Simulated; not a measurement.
The system is TaW.

```
CELL_PARAMETERS angstrom
1.61413 -2.30703 0.00000
1.61413 2.30703 0.00000
0.00000 0.00000 4.52140
ATOMIC_POSITIONS crystal
W 0.50000 0.50000 0.50000
Ta 0.00000 0.00000 0.00000
```

The cell comes from a database or a generator and needn't be the stable form of this composition.

* Program: an electronic-structure code
* Task: single point
* Functional: PBEsol
* Potentials or basis: all-electron LAPW, scalar-relativistic
* Cutoff: 279 eV (chosen from the basis error)
* Basis error allowed: 0.001 eV/atom
* k mesh: 10 × 10 × 6
* Occupations: fermi-dirac, width 0.05 eV
* Spin: no spin polarisation

On this cell: pressure -5.0 GPa; largest force under 0.003 eV/Å; band gap on the k mesh none (metal or under the smearing width).

The same run follows on a disturbed copy (atoms moved at random, drawn with an rms of 0.05 Å):

```xyz
2
Lattice="1.6141 -2.3070 0.0000 1.6141 2.3070 0.0000 0.0000 0.0000 4.5214" Properties=species:S:1:pos:R:3 pbc="T T T"
W     1.6424    0.0142    2.3091
Ta    0.0176    0.0146    0.0329
```

Q: What does the disturbed cell give?

A: The energy (extrapolated to zero smearing) moves by +0.9 meV/atom; pressure -5.0 GPa; largest force 0.204 eV/Å; band gap on the k mesh none (metal or under the smearing width).

Forces in eV/Å, atoms in the order of the input:
```
W   -0.099  0.003 -0.179
Ta   0.099 -0.003  0.179
```

Stress tensor (GPa, compression positive):
```
-4.60  0.00  0.02
 0.00 -5.57  0.00
 0.02  0.00 -4.78
```

Of two timed runs behind this (PBEsol single point; inputs of 2 atoms), the shorter took 91 s of wall time and the longer 6.8 min, on one thread of Arm Neoverse V1. Launch command: `dft run input.yaml --threads 1 --pin off --max-ram 3072MiB --backend cpu --events-out ev --progress --plain --runs-dir out`. The hosts were shared, and the program was a development build.
